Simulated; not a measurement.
**GdAg (Pm-3m): couplings from the magnetic force theorem**

The source of the geometry is a structure as deposited in COD; atoms and cell stay fixed.

Functional, mesh and filling: PBE, 8×8×8 k mesh, Fermi–Dirac smearing of 0.1 eV. AE-PAW is all-electron PAW on datasets made for the crystal. Site moments are integrated in spheres about the atoms.

The input and its command:

```yaml
crystal:
  lattice:
    - [3.653, 0.0, 0.0]
    - [0.0, 3.653, 0.0]
    - [0.0, 0.0, 3.653]
  atoms:
    - { symbol: Gd, position: [0.5, 0.5, 0.5], spin: 7.0 }
    - { symbol: Ag, position: [0.0, 0.0, 0.0] }
magnetization:
  spin_polarized: true
kpoints:
  mp_grid: { grid: [8, 8, 8] }
  band_path:
    path:
      - [0.0, 0.0, 0.0]
      - [0.0, 0.5, 0.0]
      - [0.5, 0.5, 0.0]
      - [0.0, 0.0, 0.0]
      - [0.5, 0.5, 0.5]
      - [0.0, 0.5, 0.0]
      - [0.5, 0.5, 0.5]
      - [0.5, 0.5, 0.0]
    npoints: 8
scf:
  occupations: { method: fermi_dirac, width: 0.1 }
hamiltonian:
  xc: pbe
  pseudopotentials: { kind: all_electron, datasets: crystal }
output:
  eigenvalues: false
  eigenstates:
    nscf_kmesh: { grid: [8, 8, 8] }
    top_band: c33
    exchange_couplings: { magnetic: [{ species: Gd }] }
```

Command: `dft run input.yaml --threads 2 --pin off --max-ram 4096MiB --backend cpu --events-out ev --progress --plain --runs-dir out`

Site moments (μB): Gd1 6.98, Ag2 0.01. Cell moment 7.13 μB.

Couplings come from the force theorem (directions of the magnetic atoms constrained, all else relaxed) on a 8×8×8 mesh, with E = −Σ J e_i·e_j over ordered pairs of unit vectors, so positive J favours parallel moments.

```
                    pair  count  J AE-PAW (meV)  J, frozen-core files (meV)
        Gd1–Gd at 3.65 Å      6           -0.65                       -0.74
        Gd1–Gd at 5.17 Å     12           -0.26                       -0.27
        Gd1–Gd at 6.33 Å      8           +1.05                       +1.11
        Gd1–Gd at 7.31 Å      6           +0.50                       +0.53
        Gd1–Gd at 8.17 Å     24           -0.01                       -0.01
        Gd1–Gd at 8.95 Å     24           -0.19                       -0.20
       Gd1–Gd at 10.33 Å     12           +0.01                       +0.01
Gd1–Gd at 10.96 Å, set 1      6           -0.25                       -0.26
Gd1–Gd at 10.96 Å, set 2     24           +0.04                       +0.04
       Gd1–Gd at 11.55 Å     24            0.00                        0.00
       Gd1–Gd at 12.12 Å     24           +0.02                       +0.03
       Gd1–Gd at 12.65 Å      8            0.00                        0.00
```

Pairs at one distance with different couplings are listed as sets.

The program reports that this state isn't the lowest of its own couplings. The gain of the softest rotation is smaller than what its band sum leaves out of a whole turn, though, so more bands could change its sign.

The couplings come from one mesh, and their convergence in k wasn't tested.

Without U a semilocal functional puts the f levels too near the Fermi level, which can change moments and the order of magnetic states; site and cell moments are spin moments. Spin–orbit coupling is left out although heavy atoms are present. With open f shells a run can end in a state that isn't the lowest. The program couldn't verify every level among the many empty bands that the force theorem sums over. These are results for the start and cell typed. The real compound can order otherwise, in a larger cell, or not at all, since semilocal functionals at zero temperature often overstate magnetism.

Cost: of two timed runs behind this (inputs of 2 atoms), the shorter took 62 s of wall time and the longer 66 s, on 2 threads of Arm Neoverse V1. The hosts were shared, and the program was a development build.
